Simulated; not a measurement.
Settings and field gradients in Th3Sb4

Cell: a COD entry, its atoms then relaxed with r2SCAN in this cell.

Space group I-43d (No. 220); a = 9.3720 Å.

```csv
site,Wyckoff,site symmetry,x,y,z
Th,12a,-4..,0.3750,0.0000,0.2500
Sb,16c,.3.,0.0794,0.0794,0.0794
```

One atom of each set is listed; the run and its k-mesh use a cell of 14 atoms with edges of 8.12, 8.12, 8.12 Å.

Reference run. Method: Kohn–Sham DFT, r2SCAN, plane waves and PAW, scalar-relativistic, 500 eV cutoff, Γ-centred 4×4×4 k-points, Fermi–Dirac smearing 0.02 eV.

It gives V_zz (10²¹ V/m²) Sb -3.15 (η 0.00), Th 1.81 (η 0.00). Each of these runs changes the input as listed (caps on SCF iterations aside):

A. scf.convergence.dr2_threshold: not typed → 1e-11
B. scf.mixing.preconditioner: not typed → resta
C. scf.convergence.dr2_threshold: not typed → 1e-08; scf.occupations.width: 0.02 → 0.025
D. total_charge: not typed → 1; scf.occupations.method: fermi_dirac → gaussian; scf.occupations.width: 0.02 → 0.3; scf.initial_density.chi_scale: not typed → 0.0

Task: How does each run end, and how far do the gradients move?

Result: 

```
run   Sb V_zz (η)  Th V_zz (η)  largest change of a gradient tensor, all atoms                                                                                                               note
  A  -3.15 (0.00)  1.81 (0.00)                                            0.00                                                                                                          converged
  B  -3.15 (0.00)  1.82 (0.00)                                            0.00                                                                                                          converged
  C  -3.15 (0.00)  1.82 (0.00)                                            0.00                                                                                                          converged
  D  -4.49 (0.00)  1.23 (0.00)                                            1.34  converged; cell charge +1 on a uniform background; no gap left; odd number of electrons without spin polarisation
```

Run D moves them most, on Sb (V_zz from -3.15 to -4.49).

Run D changes total_charge, scf.occupations together, so the table can't tell their shares apart.

On the reference run: Spin–orbit coupling is left out, which shifts gradients on Th by tens of per cent. With these PAW files V_zz is typically within 2 to 3 % of all-electron values, but misses above 10 % occur on Sb. With a gap of 0.2 eV on this mesh, the gradients can still move by some per cent as the k-mesh gets denser.

Cost: 5 timed runs behind this (inputs of 14 atoms) took 1.7 to 4.4 min of wall time each (median 1.9 min), on one thread of Arm Neoverse V2. Launch command: `dft run input.yaml --threads 1 --pin off --max-ram 3072MiB --backend cpu --events-out ev --progress --plain --runs-dir out`. The hosts were shared with other jobs. The program was a development build.
